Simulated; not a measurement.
Ta2Se:

```
Ta Se
1.0
     3.37500    0.00000    0.00000
     0.00000    3.37500    0.00000
     0.00000    0.00000    9.83200
Ta Se
4 2
Direct
  0.00000 0.50000 0.92240
  0.50000 0.00000 0.07760
  0.00000 0.50000 0.24470
  0.50000 0.00000 0.75530
  0.00000 0.50000 0.63350
  0.50000 0.00000 0.36650
```

Base run:

```yaml
Program: an electronic-structure code
Functional: r2SCAN
Potentials_or_basis: built-in PAW
Cutoff: "500 eV (not typed: the program's choice for these potentials)"
k_mesh: 8 × 8 × 3
Occupations: fermi-dirac, width 0.05 eV
Spin: no spin polarisation
Hubbard_terms: Ta d U = 3 eV
```

Its results: band gap on the k mesh none (metal or under the smearing width); pressure 3.3 GPa; largest force 0.349 eV/Å.

Q: The run is repeated on the same cell with these changes: hubbard terms from Ta d U = 3 eV to Ta d U = 8 eV. What comes out?

A: Band gap on the k mesh none (metal or under the smearing width); pressure 18.6 GPa; largest force 1.894 eV/Å.

Caveats: spin-orbit coupling is left out, which moves the levels of the heavy elements; U without spin polarisation on a metal has little footing; the PAW data sets come from PBE, with cores solved anew for the run's functional, which leaves a small shift of forces and pressure; forces of over 1 eV/Å show positions far from the minimum, so gaps and moduli don't describe the material at rest (some runs).

Timing: of two timed runs behind this (r2SCAN+U band structure; inputs of 6 atoms), the shorter took 50 s of wall time and the longer 52 s, on 2 threads of Arm Neoverse V1. Launch command: `dft run input.yaml --threads 2 --pin off --max-ram 5632MiB --backend cpu --events-out ev --progress --plain --runs-dir out`. The hosts were shared, and the program was a development build.
